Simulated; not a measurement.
Runs of the program on YSi. The structure is orthorhombic, space group Cmcm (No. 63). The conventional cell has a = 4.287 Å, b = 10.568 Å, c = 3.834 Å, α = 90.00°, β = 90.00°, γ = 90.00°. Around Y (site symmetry m2m) lie 7 Si at 2.96 to 3.13 Å. Around Si (site symmetry m2m) lie 2 Si at 2.49 Å. The cell is a database's computed one.

```tsv
task	level	U	cell	cutoff (eV)	points for each segment of the path	hubbard projectors	double counting	gap on the mesh (eV)	pressure (GPa)	largest force (eV/Å)
band structure	RPBE	-	as given	420	14	-	-	none	1.9	0.05
band structure	r2SCAN+U	Y d U = 6.2 eV	as given	500	14	ortho-atomic (the default)	fll (the default)	none	8.7	(a)
band structure	LDA+U	Y d U = 8 eV	as given	420	14	ortho-atomic (the default)	fll (the default)	none	(b)	0.41
relaxation of cell and atoms	PBEsol+D3(BJ)	-	relaxed	420	-	-	-	-	0.0	-
```

Alike in all rows: potentials or basis built-in PAW; no spin polarisation; k mesh 7 × 7 × 7; smearing fermi-dirac 0.05 eV.

**Question.** Estimate the missing entries.

**Answer.** (a) 0.35; (b) 7.4.

Caveats: the PAW data sets come from PBE, with cores solved anew for the run's functional, which leaves a small shift of forces and pressure; U without spin polarisation on a metal has little footing (some runs); the U is typed as a test and isn't derived for this compound (some runs); the plane-wave basis is chosen anew once the cell has moved, so the energies of steps on either side of that aren't comparable (some runs).

A k mesh can miss the band edges, and the runs leave out spin-orbit coupling on Y.

A gap of «none» marks a metal or a gap under the smearing width.

Runs at the PBE level aren't shown here.

Wall times with 4 atoms in the input: RPBE band structure, 13 s; LDA+U band structure, 22 s; PBEsol+D3(BJ) cell relaxation, 27 s; r2SCAN+U band structure, 40 s. They ran on 2 threads of Arm Neoverse N1. Launch command: `dft run input.yaml --threads 2 --pin off --max-ram 5120MiB --backend cpu --events-out ev --progress --plain --runs-dir out`. Each time covers all that its run computed. The hosts were shared with other jobs. The program was a development build.
